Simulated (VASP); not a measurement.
# SCF threshold EDIFF (eV) for one kind of calculation, cells with a gap against metallic cells

VASP 6.6.1, surface energy with PBE. Wanted: surface energy, atoms not relaxed within 0.02 J/m²; face levels within 0.04 eV.

Each entry is the loosest tested value from which on all tighter ones lie within half of the tolerance of the tightest run of that material's series.

| Material | Metallic here | Surface energy, atoms not relaxed: SCF threshold EDIFF (eV) | Face levels: SCF threshold EDIFF (eV) |
|---|---|---|---|
| ZnS (slab) | no | ≤ 0.001 | 1e-5 |
| MgO (slab) | no | ≤ 0.001 | 1e-5 |
| ZnSe (slab) | no | ≤ 0.001 | 1e-5 |
| Rb (slab) | yes | ≤ 0.001 | 1e-5 |
| CdTe (slab) | no | ≤ 0.001 | 0.0001 |
| BN (slab) | no | ≤ 0.001 | 0.0001 |
| Si (slab) | yes | ≤ 0.001 | 0.0001 |
| Se (slab) | yes | ≤ 0.001 | 0.0001 |
| FeO (slab) | yes | ≤ 0.001 | 0.0001 |

A ≤ means that even the loosest run tried was enough; a > means that the value before the tightest run was still off, so the need isn't settled.

Which value would you start from for Sn (slab), metallic in its run?

Its own series gives Surface energy, atoms not relaxed: SCF threshold EDIFF (eV): ≤ 0.001; Face levels: SCF threshold EDIFF (eV): 0.0001. That lies within the range of the other metallic cells in the table (1e-5 to 0.0001 eV for the face levels).

Run times: 10 timed runs behind this (PBE relaxation; inputs of 3 to 22 atoms) took 13 min to 1.9 h of wall time each (median 27 min), on 4 to 8 MPI ranks of various AMD EPYC and Intel Xeon processors. The hosts were shared with other jobs, which can slow a run.
